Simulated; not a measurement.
NbRh₃: computed properties

Theory: DFT r2SCAN, scalar-relativistic, plane waves, PAW.

Cutoff 500 eV; k points 12×12×12 on the computed 4-atom cell (Γ-centred); Gaussian smearing, width 0.10 eV; no spin polarisation.

The structure is relaxed at this level of theory with its symmetry kept. Whether it is the stable form of this composition wasn't checked.

```cif
data_structure
_symmetry_space_group_name_H-M 'P 1'
_symmetry_Int_Tables_number 1
_cell_length_a 3.8663
_cell_length_b 3.8663
_cell_length_c 3.8663
_cell_angle_alpha 90.000
_cell_angle_beta 90.000
_cell_angle_gamma 90.000
_cell_volume 57.80
loop_
_atom_site_label
_atom_site_type_symbol
_atom_site_fract_x
_atom_site_fract_y
_atom_site_fract_z
_atom_site_occupancy
Nb1 Nb 0.00000 0.00000 0.00000 1
Rh1 Rh 0.00000 0.50000 0.50000 1
Rh2 Rh 0.50000 0.00000 0.50000 1
Rh3 Rh 0.50000 0.50000 0.00000 1
```

| Quantity | Value |
| --- | --- |
| Space group | Pm-3m (No. 221) |
| Volume per atom | 97.5 bohr³ |
| Formation energy from the elements' standard states (uncorrected) | -0.574 eV/atom |
| Generalised Kohn–Sham band gap | none (metal) |
| Density of states at the Fermi level | 1.99 states/eV per cell |
| Löwdin character within 0.5 eV of the Fermi level | Rh 4d 80 %, Nb 4d 11 % |
| Bulk modulus | 273 GPa |
| Its pressure derivative | 4.8 |
| Bader charges (e) | Nb (1 in the cell) 1.50, Rh (3 in the cell) -0.50 |

Cost: 6 runs of about 4 core-minutes in all, on Arm Neoverse V2 (shared hosts).